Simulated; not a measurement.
# LiF with Sr replacing Li: field gradients at two levels of theory

Cell: a supercell of LiF (rock salt type, Fm-3m) built from a COD entry, with the ions relaxed around the defect (PBE).

Space group Fm-3m (No. 225); a = 12.0840 Å.

```
site  Wyckoff  site symmetry       x       y       z
  Sr       4a           m-3m  0.0000  0.0000  0.0000
 Li2      48h           m.m2  0.1751  0.1751  0.0000
 Li5      32f            .3m  0.3340  0.1660  0.1660
Li15      24e           4m.m  0.5000  0.5000  0.3384
 F28      32f            .3m  0.1656  0.1656  0.1656
 F30      24e           4m.m  0.5000  0.5000  0.1861
 F32      48i           m.m2  0.5000  0.3334  0.3334
 F41       4b           m-3m  0.5000  0.5000  0.5000
```

One atom of each set is listed; the run and its k-mesh use a cell of 54 atoms with edges of 8.54, 8.54, 8.54 Å.

First run. All values are calculated (DFT, PBE, plane waves and PAW, scalar-relativistic, 420 eV cutoff, Γ-centred 3×3×3 k-points, Fermi–Dirac smearing 0.01 eV, cell charge +1), not measured.

| site | V_zz (10²¹ V/m²) | η |
| --- | --- | --- |
| Sr | 0.00 | – |
| Li2 | 0.12 | 0.42 |
| Li15 | -0.054 | 0.00 |
| F28 | 0.29 | 0.00 |
| F30 | -1.71 | 0.00 |
| F32 | -1.33 | 0.46 |

Second run. The same atoms and settings, except that the functional is r2SCAN and the cutoff is 500 eV.

Task: Given the first result, estimate the second.

Result: 

| site | V_zz | η | change of V_zz |
| --- | --- | --- | --- |
| Sr | 0.00 | – | 0.00 |
| Li2 | 0.12 | 0.43 | 0.00 |
| Li15 | -0.049 | 0.00 | 0.00 |
| F28 | 0.32 | 0.00 | +0.03 |
| F30 | -1.99 | 0.00 | -0.28 |
| F32 | -1.38 | 0.44 | -0.05 |

The largest change of V_zz is on F30, from -1.71 to -1.99. In per cent, |V_zz| changes by +4 to +16 on F (all sites that start above 0.5). Other sites with |V_zz| of 0.02 or less aren't listed.

The defect repeats with the cell of 54 atoms, so it feels its images: sites between two images don't show the values beside a lone defect, and zeros or small values of η there can come from the images' arrangement. The relaxation keeps the site symmetry m-3m of the start, so the impurity can't leave its site; a start off the site could end lower. A uniform background compensates the cell's charge. Without spin–orbit coupling (the program notes it for Sr) the gradients can shift by some per cent, and by up to a factor of two, as the program warns. With these PAW files V_zz is typically within 2 to 3 % of all-electron values, but misses above 10 % occur on Li.
For the first run: The cell keeps the host's lattice, where the PBE pressure is 10 GPa (in a charged cell this depends on the convention for the mean potential).
For the second run: The cell keeps the host's lattice, where the r2SCAN pressure is 6 GPa (in a charged cell this depends on the convention for the mean potential).

Time and hardware: of two timed runs behind this (inputs of 54 atoms), the shorter needed 1.8 min of wall time and the longer 2.9 min, on one thread of Arm Neoverse V1. Launch command: `dft run input.yaml --threads 1 --pin off --max-ram 3072MiB --backend cpu --events-out ev --progress --plain --runs-dir out`. The machines were shared, so the times are rough. The program was a development build.
